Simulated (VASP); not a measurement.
Runs of VASP 6.6.1 on MgSiP2. It takes space group I-42d (No. 122, tetragonal). The conventional cell has a = 5.721 Å, b = 5.721 Å, c = 10.095 Å, α = 90.00°, β = 90.00°, γ = 90.00°. Around P (site symmetry 2) lie 2 Mg at 2.32 Å and 2 Si at 2.45 Å. Si (site symmetry -4) has 4 P at 2.45 Å as nearest neighbours. Around Mg (site symmetry -4) lie 4 P at 2.32 Å. 

| level | potentials or basis | gap on the mesh (eV) | pressure (GPa) | largest force (eV/Å) |
| --- | --- | --- | --- | --- |
| LDA | VASP PAW LDA potentials, release 64 (P, Si, Mg) | 0.60 | -0.5 | (a) |
| TB-mBJ | VASP PAW PBE potentials, release 64 (P, Si, Mg) | (c) | - | - |
| PBEsol | VASP PAW PBE potentials, release 64 (P, Si, Mg) | 0.62 | 1.3 | 3.98 |
| r2SCAN | VASP PAW PBE potentials, release 64 (P, Si, Mg) | 0.95 | (d) | 4.23 |
| PBE | VASP PAW PBE potentials, release 64 (P, Si, Mg) | 0.71 | 3.1 | (b) |

Alike in all rows: task band structure; no spin polarisation; cell as given; k mesh 8 × 8 × 8; cutoff (eV) 520; smearing gaussian 0.02 eV.

**Question.** Fill in the values left out.

**Answer.** (a) 3.87; (b) 4.01; (c) 1.35; (d) 1.7.

Caveats: the PAW data sets were made with another functional, which shifts forces and pressure a little (some runs); forces of over 1 eV/Å show positions far from the minimum, so gaps and moduli don't describe the material at rest (some runs).

Wall-clock times with 8 atoms in the input: LDA band structure, 6.5 min; PBE band structure, 6.5 min; PBEsol band structure, 7.2 min; TB-mBJ band structure, 13 min; r2SCAN band structure, 23 min. They ran on 2 MPI ranks of Intel Xeon Platinum 8375C (Ice Lake). Launch command: `mpirun -np 2 vasp_std > vasp.out`. The times give a sense of scale, and aren't a controlled comparison. The hosts were shared with other jobs, which can slow a run.
